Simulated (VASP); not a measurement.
Here is a VASP 6.6.1 calculation.

The input POSCAR:

```
HgS
1.0
    0.0000000000      2.9258500000      2.9258500000
    2.9258500000      0.0000000000      2.9258500000
    2.9258500000      2.9258500000      0.0000000000
Hg S
1 1
Direct
    0.0000000000      0.0000000000      0.0000000000
    0.7500000000      0.7500000000      0.7500000000
```

The input INCAR.step1:

```
SYSTEM = HgS
ALGO = Fast ; EDIFF = 1E-7
ENCUT = 520 ; GGA = PE
ISIF = 2 ; ISMEAR = -1
LASPH = .True. ; LCHARG = .True.
LREAL = .False. ; LWAVE = .False.
MAXMIX = 40 ; NELM = 60
PREC = Accurate ; SIGMA = 0.05
```

KPOINTS.step1

```
k-points
0
Gamma
  6 6 6
  0 0 0
```

Contents of INCAR.step2:

```
SYSTEM = HgS
ALGO = Fast ; EDIFF = 1E-7
ENCUT = 520 ; GGA = PE
ICHARG = 11 ; ISIF = 2
ISMEAR = 0 ; LASPH = .True.
LCHARG = .False. ; LREAL = .False.
LWAVE = .False. ; MAXMIX = 40
NELM = 60 ; PREC = Accurate
SIGMA = 0.05
```

Contents of KPOINTS.step2:

```
path GXWKGLUWLK,UX
20
line-mode
reciprocal
 0.0000000000  0.0000000000  0.0000000000  G
 0.5000000000  0.0000000000  0.5000000000  X

 0.5000000000  0.0000000000  0.5000000000  X
 0.5000000000  0.2500000000  0.7500000000  W

 0.5000000000  0.2500000000  0.7500000000  W
 0.3750000000  0.3750000000  0.7500000000  K

 0.3750000000  0.3750000000  0.7500000000  K
 0.0000000000  0.0000000000  0.0000000000  G

 0.0000000000  0.0000000000  0.0000000000  G
 0.5000000000  0.5000000000  0.5000000000  L

 0.5000000000  0.5000000000  0.5000000000  L
 0.6250000000  0.2500000000  0.6250000000  U

 0.6250000000  0.2500000000  0.6250000000  U
 0.5000000000  0.2500000000  0.7500000000  W

 0.5000000000  0.2500000000  0.7500000000  W
 0.5000000000  0.5000000000  0.5000000000  L

 0.5000000000  0.5000000000  0.5000000000  L
 0.3750000000  0.3750000000  0.7500000000  K

 0.6250000000  0.2500000000  0.6250000000  U
 0.5000000000  0.0000000000  0.5000000000  X
```

Potentials or basis: VASP PAW PBE potentials, release 64 (Hg, S).

Launch:

```sh
$ cat potpaw_PBE.64/Hg/POTCAR potpaw_PBE.64/S/POTCAR > POTCAR
$ cp INCAR.step1 INCAR
$ cp KPOINTS.step1 KPOINTS
$ mpirun -np 1 vasp_std > vasp.out
$ cp INCAR.step2 INCAR
$ cp KPOINTS.step2 KPOINTS
$ mpirun -np 1 vasp_std > vasp.out
```

Problem. Estimate the band gap along the path.

Solution. None (metal or under the smearing width).

Levels at the corners of the path, in eV from the Fermi level:
| point | band 5 | band 6 | band 7 | band 8 | band 9 | band 10 | band 11 | band 12 | band 13 |
| --- | --- | --- | --- | --- | --- | --- | --- | --- | --- |
| Γ | -6.23 | -6.23 | -0.48 | -0.04 | -0.04 | -0.04 | 5.99 | 5.99 | 5.99 |
| X | -6.07 | -5.80 | -4.91 | -2.38 | -2.38 | 3.19 | 3.39 | 8.53 | 10.22 |
| X | -6.07 | -5.80 | -4.91 | -2.38 | -2.38 | 3.19 | 3.39 | 8.53 | 10.22 |
| W | -6.29 | -5.46 | -5.20 | -2.87 | -2.37 | 3.80 | 5.28 | 6.74 | 7.88 |
| W | -6.29 | -5.46 | -5.20 | -2.87 | -2.37 | 3.80 | 5.28 | 6.74 | 7.88 |
| K | -6.15 | -5.59 | -5.15 | -2.92 | -1.93 | 3.30 | 4.69 | 8.13 | 8.54 |
| K | -6.15 | -5.59 | -5.15 | -2.92 | -1.93 | 3.30 | 4.69 | 8.13 | 8.55 |
| Γ | -6.23 | -6.23 | -0.48 | -0.04 | -0.04 | -0.04 | 5.99 | 5.99 | 5.99 |
| Γ | -6.23 | -6.23 | -0.48 | -0.04 | -0.04 | -0.04 | 5.99 | 5.99 | 5.99 |
| L | -6.16 | -5.83 | -5.57 | -1.02 | -1.02 | 1.57 | 6.73 | 6.73 | 6.91 |
| L | -6.16 | -5.83 | -5.57 | -1.02 | -1.02 | 1.57 | 6.73 | 6.73 | 6.91 |
| U | -6.15 | -5.59 | -5.15 | -2.92 | -1.93 | 3.30 | 4.69 | 8.13 | 8.54 |
| U | -6.15 | -5.59 | -5.15 | -2.92 | -1.93 | 3.30 | 4.69 | 8.13 | 8.55 |
| W | -6.29 | -5.46 | -5.20 | -2.87 | -2.37 | 3.80 | 5.28 | 6.74 | 7.88 |
| W | -6.29 | -5.46 | -5.20 | -2.87 | -2.37 | 3.80 | 5.28 | 6.74 | 7.88 |
| L | -6.16 | -5.83 | -5.57 | -1.02 | -1.02 | 1.57 | 6.73 | 6.73 | 6.91 |
| L | -6.16 | -5.83 | -5.57 | -1.02 | -1.02 | 1.57 | 6.73 | 6.73 | 6.91 |
| K | -6.15 | -5.59 | -5.15 | -2.92 | -1.93 | 3.30 | 4.69 | 8.13 | 8.54 |
| U | -6.15 | -5.59 | -5.15 | -2.92 | -1.93 | 3.30 | 4.69 | 8.13 | 8.54 |
| X | -6.07 | -5.80 | -4.91 | -2.38 | -2.38 | 3.19 | 3.39 | 8.53 | 10.22 |

Caveat: the log is that of the step along the path at fixed density, whose energy, stress, charges and moments have no meaning; spin-orbit coupling is left out, which moves the levels of the heavy elements.

Cost: the PBE band structure behind this (2 atoms in its input) needed 60 s (wall time) on one MPI rank of AMD EPYC 9R14 (Zen 4). The host was shared with other jobs.
